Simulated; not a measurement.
Theory: DFT PBE, scalar-relativistic, plane waves, PAW. Settings: cutoff 420 eV, Γ-centred meshes spaced at most about 0.3 Å⁻¹ (2π included), Gaussian smearing. No spin polarisation.

These are static total energies at zero pressure.

**Question.** Order these relaxed structures of MgI₂ by energy, lowest first, with the energy over the lowest of them.
A.

Space group P-4m2 (No. 115). a = 4.398 Å, b = 4.398 Å, c = 7.350 Å, α = 90.00°, β = 90.00°, γ = 90.00°
```
atom  site  symmetry       x       y       z
  Mg    1d      -4m2  0.0000  0.0000  0.5000
   I    2g      2mm. 0.0000  0.5000  0.2711
```

B.

Space group R-3m:H (No. 166). a = 4.208 Å, b = 4.208 Å, c = 23.612 Å, α = 90.00°, β = 90.00°, γ = 120.00°
```
atom  site  symmetry       x       y       z
  Mg    3a       -3m  0.0000  0.0000  0.0000
   I    6c        3m  0.0000  0.0000  0.7375
```

C.

Space group P4/mmm (No. 123). a = 5.622 Å, b = 5.622 Å, c = 6.592 Å, α = 90.00°, β = 90.00°, γ = 90.00°
| atom | site | symmetry | x | y | z |
| --- | --- | --- | --- | --- | --- |
| Mg | 1a | 4/mmm | 0.0000 | 0.0000 | 0.0000 |
| I | 2f | mmm. | 0.5000 | 0.0000 | 0.0000 |

**Answer.** B (0 meV/atom), A (40 meV/atom), C (406 meV/atom). Forms: B cadmium chloride type, R-3m; A P-4m2; C P4/mmm. Counting I atoms around Mg (those within 1.25 times the shortest such distance or 1.15 times the sum of covalent radii): B has Mg 6; A has Mg 4; C has Mg 4. Origin: A, invented, then shaken at random and relaxed again; B and C, invented. Shaken at random and relaxed again, A came back. Shaken at random and relaxed again, C falls into a cell with space group P-1 (No. 2), 0.37 eV/atom lower, so it is a saddle point or a shallow minimum. The lowest form computed isn't among them: it has the cadmium iodide type, space group P-3m1 (No. 164), 40.2 Å³/atom, is reached from a measured cell (COD) and lies under 1 meV/atom below the best shown.

Weakly bound directions are ill-defined at this level, which has no dispersion term (R-3m, P-4m2, P4/mmm), and this can change margins and order among such cells. Spin–orbit coupling, which can matter for I, is left out. Cells without such a test can be saddle points. Some candidate types were left out of the draw beforehand, so a known form may be missing.
